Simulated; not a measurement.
Geometry optimisation: input, command and trajectory.

```yaml
crystal:
  lattice:
    - [9.6406818171, -2.8238, 0.0]
    - [9.6406818171, 2.8238, 0.0]
    - [-1.5365156966, 0.0, 5.484222887]
  atoms:
    - { symbol: Bi, position: [0.2925, 0.7075, 0.75] }
    - { symbol: Bi, position: [0.7075, 0.2925, 0.25] }
    - { symbol: Bi, position: [0.93879, 0.35443, 0.9332] }
    - { symbol: Bi, position: [0.64557, 0.06121, 0.5668] }
    - { symbol: Bi, position: [0.06121, 0.64557, 0.0668] }
    - { symbol: Bi, position: [0.35443, 0.93879, 0.4332] }
    - { symbol: Cl, position: [0.0, 0.5, 0.5] }
    - { symbol: Cl, position: [0.5, 0.0, 0.0] }
    - { symbol: O, position: [0.055, 0.1312, 0.6074] }
    - { symbol: O, position: [0.8688, 0.945, 0.8926] }
    - { symbol: O, position: [0.945, 0.8688, 0.3926] }
    - { symbol: O, position: [0.1312, 0.055, 0.1074] }
    - { symbol: O, position: [0.4988, 0.6314, 0.4794] }
    - { symbol: O, position: [0.3686, 0.5012, 0.0206] }
    - { symbol: O, position: [0.5012, 0.3686, 0.5206] }
    - { symbol: O, position: [0.6314, 0.4988, 0.9794] }
basis:
  ecutwfc: 420
kpoints:
  mp_grid: { grid: [4, 4, 4] }
hamiltonian:
  xc: pbe
  dispersion: d3bj
scf:
  occupations: { method: gaussian, width: 0.02 }
output:
  forces: true
  stress: true
  eigenvalues: true
relax:
  adjacent_minimum: "off"
  f_tol: 0.02
  max_steps: 70
  cell: { stress_tol: 0.1 }
```

```bash
dft run input.yaml --threads 4 --pin off --max-ram 9216MiB --backend cpu --events-out ev --progress --plain --runs-dir out
```

Method: DFT PBE+D3(BJ), scalar-relativistic, plane waves, PAW.

Of 8 frames 8 are shown, positions in Å and forces in eV/Å; the SCF threshold varies from step to step. Steps run on the plane waves of an earlier cell, with a Pulay correction in the pressure. The basis is chosen afresh for the last frame, the zero of the energies, and can be on the way; energy and pressure step there, also at an unchanged geometry.

```xyz
16
Lattice="9.6407 -2.8238 0.0000 9.6407 2.8238 0.0000 -1.5365 0.0000 5.4842" Properties=species:S:1:pos:R:3:forces:R:3 pbc="T T T" step=1 free_energy_over_end_meV_per_atom=6.52 pressure_GPa=2.35
Bi    8.4883    1.1719    4.1132    0.0000    0.4800    0.0000
Bi    9.2566   -1.1719    1.3711    0.0000   -0.4800    0.0000
Bi   11.0336   -1.6501    5.1179    0.4950    0.1580    0.1890
Bi    5.9429   -1.6501    3.1085   -0.4950    0.1580   -0.1890
Bi    6.7112    1.6501    0.3663   -0.4950   -0.1580   -0.1890
Bi   11.8019    1.6501    2.3758    0.4950   -0.1580    0.1890
Cl    4.0521    1.4119    2.7421    0.0000    0.0000    0.0000
Cl    4.8203   -1.4119    0.0000    0.0000    0.0000    0.0000
O     0.8618    0.2152    3.3311   -0.2250   -0.0280   -0.2160
O    16.1148    0.2152    4.8952    0.2250   -0.0280    0.2160
O    16.8830   -0.2152    2.1531    0.2250    0.0280    0.2160
O     1.6301   -0.2152    0.5890   -0.2250    0.0280   -0.2160
O    10.1593    0.3744    2.6291    0.0070    0.0610    0.2550
O     8.3538    0.3744    0.1130   -0.0070    0.0610   -0.2550
O     7.5856   -0.3744    2.8551   -0.0070   -0.0610   -0.2550
O     9.3910   -0.3744    5.3712    0.0070   -0.0610    0.2550
16
Lattice="9.6539 -2.8481 -0.0242 9.6539 2.8481 -0.0242 -1.5524 0.0000 5.5467" Properties=species:S:1:pos:R:3:forces:R:3 pbc="T T T" step=2 free_energy_over_end_meV_per_atom=4.47 pressure_GPa=-0.99
Bi    8.4896    1.1747    4.1358    0.0000    0.0540    0.0000
Bi    9.2658   -1.1747    1.3625    0.0000   -0.0540    0.0000
Bi   11.0771   -1.6640    5.1619   -0.2180   -0.0730   -0.0160
Bi    5.9022   -1.6640    3.1097    0.2180   -0.0730    0.0160
Bi    6.6784    1.6640    0.3364    0.2180    0.0730    0.0160
Bi   11.8533    1.6640    2.3886   -0.2180    0.0730   -0.0160
Cl    4.0508    1.4240    2.7612    0.0000    0.0000    0.0000
Cl    4.8270   -1.4240   -0.0121    0.0000    0.0000    0.0000
O     0.8828    0.2153    3.3738   -0.0470   -0.0130   -0.0490
O    16.0964    0.2153    4.8978    0.0470   -0.0130    0.0490
O    16.8726   -0.2153    2.1245    0.0470    0.0130    0.0490
O     1.6590   -0.2153    0.6005   -0.0470    0.0130   -0.0490
O    10.1935    0.3800    2.6619   -0.0780   -0.0270    0.0530
O     8.3381    0.3800    0.0631    0.0780   -0.0270   -0.0530
O     7.5619   -0.3800    2.8364    0.0780    0.0270   -0.0530
O     9.4174   -0.3800    5.4352   -0.0780    0.0270    0.0530
16
Lattice="9.6342 -2.8428 -0.0346 9.6342 2.8428 -0.0346 -1.5552 0.0000 5.5340" Properties=species:S:1:pos:R:3:forces:R:3 pbc="T T T" step=3 free_energy_over_end_meV_per_atom=2.10 pressure_GPa=-0.23
Bi    8.4678    1.1948    4.1158    0.0000    0.0080    0.0000
Bi    9.2454   -1.1948    1.3489    0.0000   -0.0080    0.0000
Bi   11.0193   -1.6636    5.1330   -0.0680    0.0760    0.0220
Bi    5.9164   -1.6636    3.0987    0.0680    0.0760   -0.0220
Bi    6.6940    1.6636    0.3317    0.0680   -0.0760   -0.0220
Bi   11.7969    1.6636    2.3660   -0.0680   -0.0760    0.0220
Cl    4.0395    1.4214    2.7497    0.0000    0.0000    0.0000
Cl    4.8171   -1.4214   -0.0173    0.0000    0.0000    0.0000
O     0.8398    0.2150    3.3557   -0.0310   -0.0190   -0.0480
O    16.0959    0.2150    4.8760    0.0310   -0.0190    0.0480
O    16.8735   -0.2150    2.1090    0.0310    0.0190    0.0480
O     1.6174   -0.2150    0.5887   -0.0310    0.0190   -0.0480
O    10.1529    0.3658    2.6522    0.1020    0.0770    0.0840
O     8.3380    0.3658    0.0455   -0.1020    0.0770   -0.0840
O     7.5604   -0.3658    2.8125   -0.1020   -0.0770   -0.0840
O     9.3753   -0.3658    5.4192    0.1020   -0.0770    0.0840
16
Lattice="9.6217 -2.8474 -0.0636 9.6217 2.8474 -0.0636 -1.5697 0.0000 5.5102" Properties=species:S:1:pos:R:3:forces:R:3 pbc="T T T" step=4 free_energy_over_end_meV_per_atom=1.15 pressure_GPa=0.06
Bi    8.4445    1.1974    4.0691    0.0000    0.0700    0.0000
Bi    9.2293   -1.1974    1.3140    0.0000   -0.0700    0.0000
Bi   10.9837   -1.6643    5.0783   -0.0340    0.0630    0.0140
Bi    5.9052   -1.6643    3.0598    0.0340    0.0630   -0.0140
Bi    6.6900    1.6643    0.3047    0.0340   -0.0630   -0.0140
Bi   11.7686    1.6643    2.3232   -0.0340   -0.0630    0.0140
Cl    4.0260    1.4237    2.7233    0.0000    0.0000    0.0000
Cl    4.8109   -1.4237   -0.0318    0.0000    0.0000    0.0000
O     0.8158    0.2131    3.3301   -0.0110   -0.0060   -0.0350
O    16.0731    0.2131    4.8081    0.0110   -0.0060    0.0350
O    16.8580   -0.2131    2.0530    0.0110    0.0060    0.0350
O     1.6006   -0.2131    0.5750   -0.0110    0.0060   -0.0350
O    10.1380    0.3591    2.6308    0.0870    0.0490    0.0600
O     8.3206    0.3591   -0.0028   -0.0870    0.0490   -0.0600
O     7.5358   -0.3591    2.7523   -0.0870   -0.0490   -0.0600
O     9.3531   -0.3591    5.3859    0.0870   -0.0490    0.0600
16
Lattice="9.6131 -2.8512 -0.1071 9.6131 2.8512 -0.1071 -1.5930 0.0000 5.4900" Properties=species:S:1:pos:R:3:forces:R:3 pbc="T T T" step=5 free_energy_over_end_meV_per_atom=0.38 pressure_GPa=0.10
Bi    8.4184    1.2088    4.0105    0.0000    0.0500    0.0000
Bi    9.2149   -1.2088    1.2655    0.0000   -0.0500    0.0000
Bi   10.9408   -1.6583    5.0098    0.0150    0.0380    0.0030
Bi    5.8959   -1.6583    3.0112   -0.0150    0.0380   -0.0030
Bi    6.6925    1.6583    0.2662   -0.0150   -0.0380   -0.0030
Bi   11.7373    1.6583    2.2648    0.0150   -0.0380    0.0030
Cl    4.0101    1.4256    2.6915    0.0000    0.0000    0.0000
Cl    4.8066   -1.4256   -0.0535    0.0000    0.0000    0.0000
O     0.7868    0.2127    3.3008   -0.0090   -0.0110   -0.0150
O    16.0499    0.2127    4.7202    0.0090   -0.0110    0.0150
O    16.8464   -0.2127    1.9752    0.0090    0.0110    0.0150
O     1.5833   -0.2127    0.5557   -0.0090    0.0110   -0.0150
O    10.1275    0.3407    2.6127    0.0400    0.0320    0.0180
O     8.3022    0.3407   -0.0817   -0.0400    0.0320   -0.0180
O     7.5057   -0.3407    2.6633   -0.0400   -0.0320   -0.0180
O     9.3310   -0.3407    5.3577    0.0400   -0.0320    0.0180
16
Lattice="9.6200 -2.8469 -0.1165 9.6200 2.8469 -0.1165 -1.5995 0.0000 5.4830" Properties=species:S:1:pos:R:3:forces:R:3 pbc="T T T" step=6 free_energy_over_end_meV_per_atom=0.18 pressure_GPa=0.06
Bi    8.4204    1.2138    3.9957    0.0000    0.0260    0.0000
Bi    9.2202   -1.2138    1.2543    0.0000   -0.0260    0.0000
Bi   10.9449   -1.6494    4.9868   -0.0010    0.0220   -0.0080
Bi    5.8959   -1.6494    3.0047    0.0010    0.0220    0.0080
Bi    6.6956    1.6494    0.2632    0.0010   -0.0220    0.0080
Bi   11.7447    1.6494    2.2453   -0.0010   -0.0220   -0.0080
Cl    4.0103    1.4235    2.6832    0.0000    0.0000    0.0000
Cl    4.8100   -1.4235   -0.0582    0.0000    0.0000    0.0000
O     0.7839    0.2089    3.2882   -0.0010    0.0050    0.0060
O    16.0569    0.2089    4.7033    0.0010    0.0050   -0.0060
O    16.8566   -0.2089    1.9618    0.0010   -0.0050   -0.0060
O     1.5837   -0.2089    0.5467   -0.0010   -0.0050    0.0060
O    10.1365    0.3352    2.6102    0.0150    0.0050    0.0020
O     8.3038    0.3352   -0.1017   -0.0150    0.0050   -0.0020
O     7.5041   -0.3352    2.6398   -0.0150   -0.0050   -0.0020
O     9.3367   -0.3352    5.3517    0.0150   -0.0050    0.0020
16
Lattice="9.6187 -2.8467 -0.1149 9.6187 2.8467 -0.1149 -1.5984 0.0000 5.4805" Properties=species:S:1:pos:R:3:forces:R:3 pbc="T T T" step=7 free_energy_over_end_meV_per_atom=0.14 pressure_GPa=-0.02
Bi    8.4200    1.2193    3.9954    0.0000   -0.0010    0.0000
Bi    9.2191   -1.2193    1.2552    0.0000    0.0010    0.0000
Bi   10.9443   -1.6434    4.9827    0.0120   -0.0020   -0.0080
Bi    5.8956   -1.6434    3.0082   -0.0120   -0.0020    0.0080
Bi    6.6948    1.6434    0.2680   -0.0120    0.0020    0.0080
Bi   11.7435    1.6434    2.2424    0.0120    0.0020   -0.0080
Cl    4.0102    1.4234    2.6828    0.0000    0.0000    0.0000
Cl    4.8094   -1.4234   -0.0575    0.0000    0.0000    0.0000
O     0.7861    0.2065    3.2849   -0.0130    0.0050    0.0060
O    16.0538    0.2065    4.7060    0.0130    0.0050   -0.0060
O    16.8530   -0.2065    1.9657    0.0130   -0.0050   -0.0060
O     1.5852   -0.2065    0.5447   -0.0130   -0.0050    0.0060
O    10.1372    0.3299    2.6155   -0.0020    0.0030    0.0010
O     8.3011    0.3299   -0.1051    0.0020    0.0030   -0.0010
O     7.5019   -0.3299    2.6351    0.0020   -0.0030   -0.0010
O     9.3380   -0.3299    5.3557   -0.0020   -0.0030    0.0010
16
Lattice="9.6187 -2.8467 -0.1149 9.6187 2.8467 -0.1149 -1.5984 0.0000 5.4805" Properties=species:S:1:pos:R:3:forces:R:3 pbc="T T T" step=8 free_energy_over_end_meV_per_atom=0.00 pressure_GPa=-0.01
Bi    8.4200    1.2193    3.9954    0.0000   -0.0010    0.0000
Bi    9.2191   -1.2193    1.2552    0.0000    0.0010    0.0000
Bi   10.9443   -1.6434    4.9827    0.0130   -0.0020   -0.0080
Bi    5.8956   -1.6434    3.0082   -0.0130   -0.0020    0.0080
Bi    6.6948    1.6434    0.2680   -0.0130    0.0020    0.0080
Bi   11.7435    1.6434    2.2424    0.0130    0.0020   -0.0080
Cl    4.0102    1.4234    2.6828    0.0000    0.0000    0.0000
Cl    4.8094   -1.4234   -0.0575    0.0000    0.0000    0.0000
O     0.7861    0.2065    3.2849   -0.0130    0.0050    0.0060
O    16.0538    0.2065    4.7060    0.0130    0.0050   -0.0060
O    16.8530   -0.2065    1.9657    0.0130   -0.0050   -0.0060
O     1.5852   -0.2065    0.5447   -0.0130   -0.0050    0.0060
O    10.1372    0.3299    2.6155   -0.0020    0.0030    0.0010
O     8.3011    0.3299   -0.1051    0.0020    0.0030   -0.0010
O     7.5019   -0.3299    2.6351    0.0020   -0.0030   -0.0010
O     9.3380   -0.3299    5.3557   -0.0020   -0.0030    0.0010
```

Time: 2.2 min on 4 threads of Arm Neoverse V1 (shared host), peak memory 1.2 GiB.

Spin–orbit coupling is left out, which can shift energies with elements as heavy as these.